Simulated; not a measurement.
# Settings compared: MnCO3

Run with:

```bash
dft run input.yaml --threads 1 --pin off --max-ram 2560MiB --backend cpu --events-out ev --progress --plain --runs-dir out
```

input.yaml:

```yaml
crystal:
  lattice:
    - [4.749842, 0.0, 0.0]
    - [-2.374921, 4.113484, 0.0]
    - [0.0, -2.742319, 5.188702]
  atoms:
    - { symbol: Mn, position: [0.0, 0.0, 0.0] }
    - { symbol: Mn, position: [0.5, 0.0, 0.5] }
    - { symbol: C, position: [0.25, 0.5, 0.75] }
    - { symbol: C, position: [0.75, 0.5, 0.25] }
    - { symbol: O, position: [0.5195, 0.5, 0.75] }
    - { symbol: O, position: [0.25, 0.7695, 0.75] }
    - { symbol: O, position: [0.9805, 0.2305, 0.75] }
    - { symbol: O, position: [0.4805, 0.5, 0.25] }
    - { symbol: O, position: [0.75, 0.2305, 0.25] }
    - { symbol: O, position: [0.0195, 0.7695, 0.25] }
  symmetry: { tolerance: 0.0003 }
kpoints:
  mp_grid: { grid: [5, 5, 5], shift: [0, 0, 0] }
magnetization:
  spin_polarized: false
scf:
  occupations: { method: fermi_dirac }
hamiltonian:
  pseudopotentials: { kind: paw }
  xc: pbe
basis:
  ecutwfc: 420
output:
  forces: true
  stress: true
  eigenvalues: true
```

Origin of the cell: a database entry, scaled a little.

The smearing width isn't typed, so it takes its default of 0.1 eV.

Output of this run (shortened):

```
Warning: crystal.lattice misses the space group found at crystal.symmetry.tolerance 3.0e-4 in a digit that the deck types, which is why this is a warning: making the lattice exact moves one o […]
Pseudopotentials: kind: paw
Pseudopotential: Mn, paw, valence charge 15, recommended cutoff 420 eV (normal), Mn.paw
Pseudopotential: C, paw, valence charge 4, recommended cutoff 420 eV (normal), C.paw
Pseudopotential: O, paw, valence charge 6, recommended cutoff 420 eV (normal), O.paw
Functional definition: PBE
  exchange = pbe_x(kappa = kappa, mu = beta*pi^2/3)
  correlation = pbe_c(beta = beta)
Crystal: 10 atoms, lattice volume = 101.379 Å³
Basis set: ecut = 420 eV, 1961 PW (Γ), exchange–correlation on 64×64×80 points (8 copies of the dense FFT grid, shifted against one another)
Bands: 47, of which v1, the nominal top of the filled ones, is band 37 counted from 1 (36 counted from 0)
Symmetry: 12 space group operations
[… 8 lines left out …]
Initial density: superposition of atomic densities (neutral atoms: chi_scale 0, normalization atom), corrected by the library's trained network
Functional: x = pbe(κ = 0.804, μ = 0.219515), c = pbe(β = 0.066725)
SCF iter   1: F=—  HF=-11698.651539 eV  Δρ=3.56e-3  dr2=3.54e-3  defer=8
SCF iter   2: F=—  HF=-11698.659283 eV  Δρ=7.45e-3  dr2=1.52e-2  defer=9
SCF iter   3: F=—  HF=-11698.656878 eV  Δρ=3.54e-3  dr2=3.48e-3  defer=9
SCF iter   4: F=—  HF=-11698.656201 eV  Δρ=9.21e-4  dr2=2.77e-4  defer=9
SCF iter   5: F=—  HF=-11698.656154 eV  Δρ=1.87e-4  dr2=2.18e-5  defer=9
SCF iter   6: F=—  HF=-11698.656149 eV  Δρ=5.61e-5  dr2=2.70e-6  defer=9
SCF iter   7: F=-11698.656148 eV  HF=-11698.656148 eV  Δρ=9.26e-6  dr2=6.87e-8
SCF 1 converged in 7 iterations: F = -11698.656148 eV  dr2 = 6.87e-8
SCF converged after 7 iterations
Free energy (F): -11698.656148 eV
Harris-Foulkes:  -11698.656148 eV  (|F-HF|=3.36e-8)
Internal energy: -11698.200201 eV  (E = F + TS)
E sigma→0 (E₀):  -11698.428175 eV
Entropy (-TS):   -0.455947 eV (-45.595 meV/atom)
Fermi energy:    8.818686 eV
--- Per-component energies (eV) ---
  E_band       = -754.178532
  E_kinetic    = 1835.434248
  E_local      = -7001.729687  (includes V_loc(G=0)·N_el)
  E_nonlocal   = 839.852711
  E_hartree    = 2685.314022
  E_xc         = -754.008458
  E_vxc        = -958.694751  (∫ρ·V_xc dr)
  E_paw        = -3756.276493  (= ΣΔE_a)
  E_vpaw       = -839.673657  (= ΣTr[D̂ρ^β])
  E_aug_tail   = 0.014739  (compensation charges beyond the density's cutoff)
  E_ewald      = -5546.801285
  E_smearing   = -0.455947  (= −TS)
  Σ components = -11698.656148   (vs F -11698.656148, Δ=0.00e0)
--- Forces (eV/Å), atoms counted from 1 ---
  atom   1  Mn    -0.000000     0.000000     0.000000
  atom   2  Mn     0.000000     0.000000    -0.000000
  atom   3  C     -0.000000     0.000000    -0.000000
[… 2 lines left out …]
  atom   6  O     -0.942549     1.632543    -0.000001
  atom   7  O     -0.942549    -1.632543     0.000001
  atom   8  O     -1.885098    -0.000000    -0.000000
  atom   9  O      0.942549    -1.632543     0.000001
  atom  10  O      0.942549     1.632543    -0.000001
  max |Σ_I F_I| component: 4.44e-16 eV/Å
--- Stress (GPa, compression-positive) ---
       -5.909310       0.000000       0.000000
        0.000000      -5.909310      -0.000003
        0.000000      -0.000003     -15.130377
  P = ⅓ Tr σ = -8.9830 GPa (-89.830 kbar)
```

The same input was run again with these changes:

1. `scf.algorithm` default → direct_min
2. `crystal.symmetry` { tolerance: 0.0003 } → { detect: false }; `scf.occupations.method` fermi_dirac → tetrahedron
3. `basis.xc_grid` default → 2
4. `crystal.lattice` scaled; `scf.max_iter` default → 100

```tsv
run	end	SCF iterations	P (GPa)	max force component (eV/Å)	gap on mesh (eV)	moment (μB)	ΔE(σ→0) (meV/atom)
base	converged	7	-8.98	1.885	none	–	0
1	converged	7	-8.98	1.885	none	–	0.00
2	converged	13	-9.47	1.961	none	–	6.81
3	converged	7	-8.98	1.885	none	–	0.00
4	converged	9	428.06	37.118	none	–	–
```

Energies are compared only where functional, datasets, charge and starting cell are the same.

Not properties of the system: run 4 (a lattice far too small).

Caveats of the base run: no spin polarisation, so a magnetic state may lie lower; the k mesh is coarse if the cell is a metal.

Run 2: forces and stress under tetrahedra may miss the slope of the energy.

The base run took 6.3 s on 1 thread of Arm Neoverse V1 (shared host), peak memory 0.38 GiB, from the program's own first density.
